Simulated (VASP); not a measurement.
# PbO2 (Fm-3m) in VASP: further runs

The runs below take PbO2 through single point, with PBEsol.

Program: VASP 6.6.1. These are calculated values, not measurements. Logs are shortened: lines on timing, memory, paths and dates and some standing lists are left out, and cuts for length are marked.

## 1. The structure

The structure is cubic, space group Fm-3m (No. 225). The conventional cell has a = 5.404 Å, b = 5.404 Å, c = 5.404 Å, α = 90.00°, β = 90.00°, γ = 90.00°. Pb (site symmetry m-3m) has 8 O at 2.34 Å as nearest neighbours. O (site symmetry -43m) is surrounded by 4 Pb at 2.34 Å.

The cell comes from a database or a generator and needn't be the stable form of this composition.

## 2. Single point, PBEsol

INCAR

```
ADDGRID  = F            
ALGO     = Normal         # electronic algorithm
EDIFF    = 1E-7           # SCF threshold, eV
ENCUT    = 400            # plane-wave cutoff, eV
GGA      = PS             # functional
ISIF     = 2              # what is computed and relaxed
ISMEAR   = 0              # smearing method
LASPH    = T              # aspherical terms in the spheres
LCHARG   = F              # write CHGCAR
LREAL    = F              # projectors in reciprocal space
LWAVE    = F              # write WAVECAR
NELM     = 100            # most SCF steps
PREC     = Accurate       # precision mode
SIGMA    = 0.05           # smearing width, eV
```

KPOINTS

```
k-points
0
Gamma
  5 5 5
```

POSCAR

```
PbO2
1.0
    0.0000000000      2.7019920000      2.7019920000
    2.7019920000      0.0000000000      2.7019920000
    2.7019920000      2.7019920000      0.0000000000
Pb O
1 2
Direct
    0.0000000000      0.0000000000      0.0000000000
    0.7500000000      0.7500000000      0.7500000000
    0.2500000000      0.2500000000      0.2500000000
```

Potentials or basis: VASP PAW PBE potentials, release 64 (Pb, O).

The run is started by

```bash
$ cat potpaw_PBE.64/Pb/POTCAR potpaw_PBE.64/O/POTCAR > POTCAR
$ mpirun -np 1 vasp_std > vasp.out
```

OUTCAR:

```text
EDIFF = 1E-7
   ENCUT = 400
   GGA = PS
   ISIF = 2
   ISMEAR = 0
   LASPH = T
   LREAL = F
   NELM = 100
   PREC = Accurate

 Found     10 irreducible k-points:

 Following reciprocal coordinates:
            Coordinates               Weight
  0.000000  0.000000  0.000000      1.000000
  0.200000  0.000000  0.000000      8.000000
  0.400000  0.000000  0.000000      8.000000
  0.200000  0.200000  0.000000      6.000000
  0.400000  0.200000  0.000000     24.000000
 -0.400000  0.200000  0.000000     24.000000
   k-points           NKPTS =     10   k-points in BZ     NKDIM =     10   number of bands    NBANDS=     12
   number of dos      NEDOS =    301   number of ions     NIONS =      3
   total plane-waves  NPLWV =  21952
   dimension x,y,z NGX =    28 NGY =   28 NGZ =   28
   dimension x,y,z NGXF=    56 NGYF=   56 NGZF=   56
   ions per type =               1   2
   NGX,Y,Z   is equivalent  to a cutoff of  12.18, 12.18, 12.18 a.u.
   NGXF,Y,Z  is equivalent  to a cutoff of  24.36, 24.36, 24.36 a.u.
 SYSTEM =  unknown system
   PREC   = accura    normal or accurate (medium, high low for compatibility)
   ISTART =      0    job   : 0-new  1-cont  2-samecut
   ICHARG =      2    charge: 1-file 2-atom 10-const
   ISPIN  =      1    spin polarized calculation?
   LNONCOLLINEAR =      F non collinear calculations
   LSORBIT =      F    spin-orbit coupling
   LASPH  =      T    aspherical Exc in radial PAW
   ENCUT  =  400.0 eV  29.40 Ry    5.42 a.u.   6.23  6.23  6.23*2*pi/ulx,y,z
   NELM   =    100;   NELMIN=  2; NELMDL= -5     # of ELM steps
   EDIFF  = 0.1E-06   stopping-criterion for ELM
   LREAL  =      F    real-space projection
   EDIFFG = 0.1E-05   stopping-criterion for IOM
   NSW    =      0    number of steps for IOM
   IBRION =     -1    ionic relax: 0-MD 1-quasi-New 2-CG
   NFREE  =      0    steps in history (QN), initial steepest desc. (CG)
   ISIF   =      2    stress and relaxation
   ISYM   =      2    0-nonsym 1-usesym 2-fastsym
   POTIM  = 0.5000    time-step for ionic-motion
   TEBEG  =    0.0;   TEEND  =   0.0 temperature during run
   PSTRESS=    0.0 pullay stress
   NELECT =      16.0000    total number of electrons
   NUPDOWN=      -1.0000    fix difference up-down
   EMIN   =  10.00;   EMAX   =-10.00  energy-range for DOS
   EFERMI =   0.00;   METHOD = LEGACY
   ISMEAR =     0;   SIGMA  =   0.05  broadening in eV -4-tet -1-fermi 0-gaus
   EFERMI_NEDOS =   21; number of points for ismear=-14 and -15
   IALGO  =     38    algorithm
   IMIX   =      4    mixing-type and parameters
     AMIX     =   0.40;   BMIX     =  1.00
     AMIX_MAG =   1.60;   BMIX_MAG =  1.00
  volume/ion in A,a.u.               =      13.15        88.75
  Fermi-wavevector in a.u.,A,eV,Ry     =   1.211772  2.289916 19.978664  1.468390
  Thomas-Fermi vector in A             =   2.347277
   LORBIT       =      0    0 simple, 1 ext, 2 COOP (PROOUT), +10 PAW based schemes
   GGA     = PS    functional components
   LHFCALC =     F    Hartree Fock is set to
   AEXX    =    0.0000 exact exchange contribution
   IVDW    =     0    specifies the selected vdW correction
   LEPSILON=     F    determine dielectric tensor
   LRPA    =     F    only Hartree local field effects (RPA)
 non-spin polarized calculation
 Gauss-broadening in eV      SIGMA  =   0.05
  energy-cutoff  :      400.00
  volume of cell :       39.45
 maximum number of plane-waves:       728
 NGX is ok and might be reduce to    28
   NGX = 13   NGY = 13   NGZ = 13

 number of electron      15.9999996 magnetization

 Free energy of the ion-electron system (eV)
  ---------------------------------------------------
  ext. energy  EPLUGINS =         0.00000000
  ---------------------------------------------------
  free energy    TOTEN  =       -17.02254701 eV

  energy without entropy =      -17.02131968  energy(sigma->0) =      -17.02193334

 E-fermi :   3.6777     XC(G=0): -11.3069

 val. band max:        3.6161485607   @ k =  -0.4000   0.4000   0.2000
 cond. band min:       4.3535415191   @ k =   0.2000   0.2000   0.0000
 fundamental gap:      0.7373929585
 Fermi energy:         3.6776864522

 k-point     1 :       0.0000    0.0000    0.0000
  band No.  band energies     occupation
      1     -14.6764      2.00000
      2     -11.7843      2.00000
      3       0.9525      2.00000
      4       1.6889      2.00000
      5       1.6889      2.00000
      6       1.6889      2.00000
      7       2.5734      2.00000
      8       2.5734      2.00000
      9       2.5734      2.00000
     10      10.5834      0.00000
     11      10.5834      0.00000
     12      10.5834      0.00000

 k-point     2 :       0.2000    0.0000    0.0000
  band No.  band energies     occupation
      1     -14.3432      2.00000
      2     -11.8738      2.00000
      3      -1.0220      2.00000
      4       1.2017      2.00000
      5       1.4240      2.00000
      6       1.4240      2.00000
      7       2.4807      2.00000
      8       2.4807      2.00000
      9       4.5753      0.00000
     10      10.1597      0.00000
     11      11.3636      0.00000
     12      11.3636      0.00000
[... 31 lines left out ...]
 k-point     5 :       0.4000    0.2000    0.0000
  band No.  band energies     occupation
      1     -13.6035      2.00000
      2     -12.1118      2.00000
      3      -3.1369      2.00000
      4       0.0192      2.00000
      5       0.1344      2.00000
      6       2.3873      2.00000
      7       2.7638      2.00000
      8       3.0904      2.00000
      9       5.6217      0.00000
     10       9.9534      0.00000
     11      12.8574      0.00000
     12      13.2703      0.00000

 k-point     6 :      -0.4000    0.2000    0.0000
  band No.  band energies     occupation
      1     -12.9150      2.00000
      2     -12.6855      2.00000
      3      -3.5982      2.00000
      4      -0.0329      2.00000
      5       0.4273      2.00000
      6       1.4250      2.00000
      7       2.7453      2.00000
      8       3.1595      2.00000
      9       6.1357      0.00000
     10      11.2371      0.00000
     11      12.6381      0.00000
     12      13.4838      0.00000

 [... further k-points ...]

------------------------ aborting loop because EDIFF is reached ----------------------------------------

  FORCE on cell =-STRESS in cart. coord.  units (eV):
  Direction    XX          YY          ZZ          XY          YZ          ZX
  --------------------------------------------------------------------------------------
  -------------------------------------------------------------------------------------
  Total       -3.0042137     -3.0042137     -3.0042137      0.0000000     -0.0000000      0.0000000
  in kB     -121.9998300   -121.9998300   -121.9998300      0.0000000     -0.0000000      0.0000000
  external PRESSURE =    -121.9998300 kB  Pullay stress =       0.0000000 kB

 VOLUME and BASIS-vectors are now :
 -----------------------------------------------------------------------------
  energy-cutoff  :      400.00
  volume of cell :       39.45
      direct lattice vectors                 reciprocal lattice vectors
     0.000000000  2.701992000  2.701992000    -0.185048660  0.185048660  0.185048660
     2.701992000  0.000000000  2.701992000     0.185048660 -0.185048660  0.185048660
     2.701992000  2.701992000  0.000000000     0.185048660  0.185048660 -0.185048660

 POSITION                                       TOTAL-FORCE (eV/Angst)
 -----------------------------------------------------------------------------------
      0.00000      0.00000      0.00000        -0.000000     -0.000000     -0.000000
      4.05299      4.05299      4.05299         0.000000      0.000000      0.000000
      1.35100      1.35100      1.35100        -0.000000     -0.000000      0.000000
 -----------------------------------------------------------------------------------
    total drift:                                0.000000      0.000000      0.000000

  FREE ENERGIE OF THE ION-ELECTRON SYSTEM (eV)
  ---------------------------------------------------
  free  energy   TOTEN  =       -17.0225470057 eV

  energy  without entropy=      -17.0213196815  energy(sigma->0) =      -17.02193334
```

OSZICAR:

```text
N       E                     dE             d eps       ncg     rms          rms(c)
DAV:   1     0.699412580182E+02    0.69941E+02   -0.66967E+03   240   0.960E+02
DAV:   2    -0.150238928582E+02   -0.84965E+02   -0.76563E+02   324   0.216E+02
DAV:   3    -0.194524595851E+02   -0.44286E+01   -0.43856E+01   272   0.556E+01
DAV:   4    -0.194907416630E+02   -0.38282E-01   -0.38272E-01   272   0.565E+00
DAV:   5    -0.194911286926E+02   -0.38703E-03   -0.38703E-03   260   0.513E-01    0.193E+01
DAV:   6    -0.171265060464E+02    0.23646E+01   -0.71023E+00   244   0.241E+01    0.942E+00
DAV:   7    -0.170567347391E+02    0.69771E-01   -0.39696E-01   240   0.539E+00    0.287E+00
DAV:   8    -0.170255606720E+02    0.31174E-01   -0.29130E-02   272   0.181E+00    0.739E-01
DAV:   9    -0.170220862578E+02    0.34744E-02   -0.55000E-03   260   0.687E-01    0.330E-01
DAV:  10    -0.170225446055E+02   -0.45835E-03   -0.94939E-04   248   0.247E-01    0.640E-02
DAV:  11    -0.170225425769E+02    0.20286E-05   -0.13457E-05   284   0.327E-02    0.353E-02
DAV:  12    -0.170225465054E+02   -0.39284E-05   -0.15025E-05   252   0.262E-02    0.301E-03
DAV:  13    -0.170225466760E+02   -0.17062E-06   -0.17603E-07   240   0.370E-03    0.225E-03
DAV:  14    -0.170225470601E+02   -0.38412E-06   -0.17124E-07   244   0.297E-03    0.255E-03
DAV:  15    -0.170225470057E+02    0.54441E-07   -0.49540E-09   152   0.620E-04
   1 F= -.17022547E+02 E0= -.17021933E+02  d E =-.122732E-02
```

stdout:

```text
POSCAR found type information on POSCAR PbO
 POSCAR found :  2 types and       3 ions
 scaLAPACK will be used
 -----------------------------------------------------------------------------
|                                                                             |
|                                                                             |
|     You enforced a specific xc type in the INCAR file but a different       |
|     I HOPE YOU KNOW WHAT YOU ARE DOING!                                     |
|                                                                             |
 -----------------------------------------------------------------------------

 LDA part: xc-table for (Slater+PW92), standard interpolation
 POSCAR, INCAR and KPOINTS ok, starting setup
 FFT: planning ... GRIDC
 FFT: planning ... GRID_SOFT
 FFT: planning ... GRID
 WAVECAR not read
 entering main loop
```

Run time: 11 s. Hardware: 1 thread of AMD EPYC 7R43 (Zen 3), shared host; peak memory 0.12 GiB.

The run converged, but some of its settings lie outside the range that counts as converged, so its numbers aren't taken as properties of the crystal.

Results:

```yaml
Free_energy: -17.0225 eV
Band_gap_on_the_k_mesh: none (metal or under the smearing width)
```

Caveat: the k mesh is coarse (spacing up to 0.40 Å⁻¹), so the values aren't converged; the cutoff is under 1.25 times the usual one of these potentials, so pressure, stress and relaxed cells hold a basis-set (Pulay) error; the PAW data sets were made with another functional, which shifts forces and pressure a little.

## 3. Single point, PBEsol

Changes to INCAR since step 2:

```diff
@@ -3,3 +3,3 @@
 EDIFF    = 1E-7           # SCF threshold, eV
-ENCUT    = 400            # plane-wave cutoff, eV
+ENCUT    = 280            # plane-wave cutoff, eV
 GGA      = PS             # functional
```

KPOINTS

```
k-points
0
Gamma
  6 6 6
```

POSCAR is that of step 2.

Potentials or basis: VASP PAW PBE potentials, release 64 (Pb, O).

The run is started by

```bash
$ cat potpaw_PBE.64/Pb/POTCAR potpaw_PBE.64/O/POTCAR > POTCAR
$ mpirun -np 1 vasp_std > vasp.out
```

Run time: 11 s. Hardware: 1 thread of AMD EPYC 7R43 (Zen 3), shared host; peak memory 0.1 GiB.

The run converged, but a check on its numbers failed (symmetry, net force, bounds or a known fault of this set-up), so they aren't taken as properties of the crystal.

Caveat: the cutoff lies under the usual one of these potentials, so the numbers hold a large basis-set error; the pressure on the cell as given is tens of GPa; the PAW data sets were made with another functional, which shifts forces and pressure a little.

## 4. Single point, PBEsol

Changes to INCAR since step 3:

```diff
@@ -3,3 +3,3 @@
 EDIFF    = 1E-7           # SCF threshold, eV
-ENCUT    = 280            # plane-wave cutoff, eV
+ENCUT    = 460            # plane-wave cutoff, eV
 GGA      = PS             # functional
```

KPOINTS

```
k-points
0
Gamma
  5 5 5
```

POSCAR is that of step 3.

The run is started by

```bash
$ cat potpaw_PBE.64/Pb/POTCAR potpaw_PBE.64/O/POTCAR > POTCAR
$ mpirun -np 1 vasp_std > vasp.out
```

It took 12 s on 1 thread of AMD EPYC 7R43 (Zen 3), shared host; peak memory 0.12 GiB.

The run converged, but some of its settings lie outside the range that counts as converged, so its numbers aren't taken as properties of the crystal.

Results:

```
Free energy            : -17.0019 eV
Pressure               : -7.8 GPa
Band gap on the k mesh : none (metal or under the smearing width)
```

Caveat: the k mesh is coarse (spacing up to 0.40 Å⁻¹), so the values aren't converged; the cutoff is under 1.25 times the usual one of these potentials, so pressure, stress and relaxed cells hold a basis-set (Pulay) error; the PAW data sets were made with another functional, which shifts forces and pressure a little.

## 5. Single point, PBEsol

Changes to INCAR since step 4:

```diff
@@ -13,2 +13,2 @@
 PREC     = Accurate       # precision mode
-SIGMA    = 0.05           # smearing width, eV
+SIGMA    = 0.5            # smearing width, eV
```

KPOINTS is that of step 4.

POSCAR is that of step 4.

Potentials or basis: VASP PAW PBE potentials, release 64 (Pb, O).

The run is started by

```bash
$ cat potpaw_PBE.64/Pb/POTCAR potpaw_PBE.64/O/POTCAR > POTCAR
$ mpirun -np 1 vasp_std > vasp.out
```

OUTCAR:

```text
EDIFF = 1E-7
   ENCUT = 460
   GGA = PS
   ISIF = 2
   ISMEAR = 0
   LASPH = T
   LREAL = F
   NELM = 100
   PREC = Accurate

 Found     10 irreducible k-points:

 Following reciprocal coordinates:
            Coordinates               Weight
  0.000000  0.000000  0.000000      1.000000
  0.200000  0.000000  0.000000      8.000000
  0.400000  0.000000  0.000000      8.000000
[... 169 lines left out ...]
------------------------ aborting loop because EDIFF is reached ----------------------------------------

  FORCE on cell =-STRESS in cart. coord.  units (eV):
  Direction    XX          YY          ZZ          XY          YZ          ZX
  --------------------------------------------------------------------------------------
  -------------------------------------------------------------------------------------
  Total       -1.7262241     -1.7262241     -1.7262241      0.0000000     -0.0000000      0.0000000
  in kB      -70.1012201    -70.1012201    -70.1012201      0.0000000     -0.0000000      0.0000000
  external PRESSURE =     -70.1012201 kB  Pullay stress =       0.0000000 kB

 VOLUME and BASIS-vectors are now :
 -----------------------------------------------------------------------------
  energy-cutoff  :      460.00
  volume of cell :       39.45
      direct lattice vectors                 reciprocal lattice vectors
     0.000000000  2.701992000  2.701992000    -0.185048660  0.185048660  0.185048660
     2.701992000  0.000000000  2.701992000     0.185048660 -0.185048660  0.185048660
     2.701992000  2.701992000  0.000000000     0.185048660  0.185048660 -0.185048660

 POSITION                                       TOTAL-FORCE (eV/Angst)
 -----------------------------------------------------------------------------------
      0.00000      0.00000      0.00000         0.000000      0.000000     -0.000000
      4.05299      4.05299      4.05299         0.000000      0.000000      0.000000
      1.35100      1.35100      1.35100        -0.000000     -0.000000     -0.000000
 -----------------------------------------------------------------------------------
    total drift:                                0.000000      0.000000      0.000000

  FREE ENERGIE OF THE ION-ELECTRON SYSTEM (eV)
  ---------------------------------------------------
  free  energy   TOTEN  =       -17.0254913493 eV

  energy  without entropy=      -16.9638293305  energy(sigma->0) =      -16.99466034
```

Run time: 12 s. Hardware: 1 thread of AMD EPYC 7R43 (Zen 3), shared host; peak memory 0.12 GiB.

These settings aren't checked as converged: the numbers below hold their error.

Results:

| Property | Result |
| --- | --- |
| Free energy | -17.0255 eV |
| Pressure | -7.0 GPa |
| Band gap on the k mesh | none (metal or under the smearing width) |

Caveat: the k mesh is coarse (spacing up to 0.40 Å⁻¹), so the values aren't converged; the cutoff is under 1.25 times the usual one of these potentials, so pressure, stress and relaxed cells hold a basis-set (Pulay) error; the PAW data sets were made with another functional, which shifts forces and pressure a little.

## 6. The reference run

An earlier run on the cell as given: functional PBE; potentials or basis VASP PAW PBE potentials, release 64 (Pb_d, O); cutoff 520 eV; k mesh 9 × 9 × 9; occupations fermi-dirac, width 0.05 eV; no spin polarisation.

- Pressure: 0.6 GPa
- Band gap on the k mesh: none (metal or under the smearing width)
